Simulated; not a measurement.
The calculation used an electronic-structure code, DFT PBE, scalar-relativistic, plane waves, PAW. All cells share a 420 eV cutoff and Γ-centred k meshes spaced at most about 0.3 Å⁻¹ (2π included). No spin polarisation.

Temperature and zero-point effects are left out.

Question: Order these relaxed structures of Li₃AlH₆ by energy, lowest first, with the energy over the lowest of them.
1.

```cif
data_structure
_symmetry_space_group_name_H-M 'R-3:H'
_symmetry_Int_Tables_number 148
_cell_length_a 8.0160
_cell_length_b 8.0160
_cell_length_c 9.4573
_cell_angle_alpha 90.000
_cell_angle_beta 90.000
_cell_angle_gamma 120.000
_cell_volume 526.27
loop_
_atom_site_label
_atom_site_type_symbol
_atom_site_symmetry_multiplicity
_atom_site_Wyckoff_symbol
_atom_site_fract_x
_atom_site_fract_y
_atom_site_fract_z
_atom_site_occupancy
Li1 Li 18 f 0.28979 0.39830 0.45895 1
Al1 Al 3 b 0.00000 0.00000 0.50000 1
Al2 Al 3 a 0.00000 0.00000 0.00000 1
H1 H 18 f 0.64421 0.15009 0.44542 1
H2 H 18 f 0.80403 0.83111 0.40049 1
```

2.

```cif
data_structure
_symmetry_space_group_name_H-M 'Fm-3m'
_symmetry_Int_Tables_number 225
_cell_length_a 7.0402
_cell_length_b 7.0402
_cell_length_c 7.0402
_cell_angle_alpha 90.000
_cell_angle_beta 90.000
_cell_angle_gamma 90.000
_cell_volume 348.94
loop_
_atom_site_label
_atom_site_type_symbol
_atom_site_symmetry_multiplicity
_atom_site_Wyckoff_symbol
_atom_site_fract_x
_atom_site_fract_y
_atom_site_fract_z
_atom_site_occupancy
Li1 Li 8 c 0.25000 0.25000 0.75000 1
Li2 Li 4 b 0.50000 0.00000 0.00000 1
Al1 Al 4 a 0.00000 0.00000 0.00000 1
H1 H 24 e 0.24431 0.00000 0.00000 1
```

Answer: 1 (0 meV/atom), 2 (91 meV/atom). Forms: cell 1 R-3; cell 2 Fm-3m. Counting H atoms around Al and Li (those within 1.25 times the shortest such distance or 1.15 times the sum of covalent radii; the shortest distance is added where it is long for a bond; a slash parts the counts of unlike sites): cell 1 has Li 6, Al 6; cell 2 has Li 6/12 from 2.5 Å, Al 6. Origin: cell 1, reached from a Materials Project cell; cell 2, invented. Shaken at random and relaxed again, cell 2 falls into a cell with space group R3 (No. 146), 87 meV/atom lower, so it is a saddle point or a shallow minimum.

With hydrogen, zero-point motion can shift such differences by 10 meV/atom or more. Cells without such a test can be saddle points. Some types were kept out of the candidates beforehand, so the set may lack a known form.
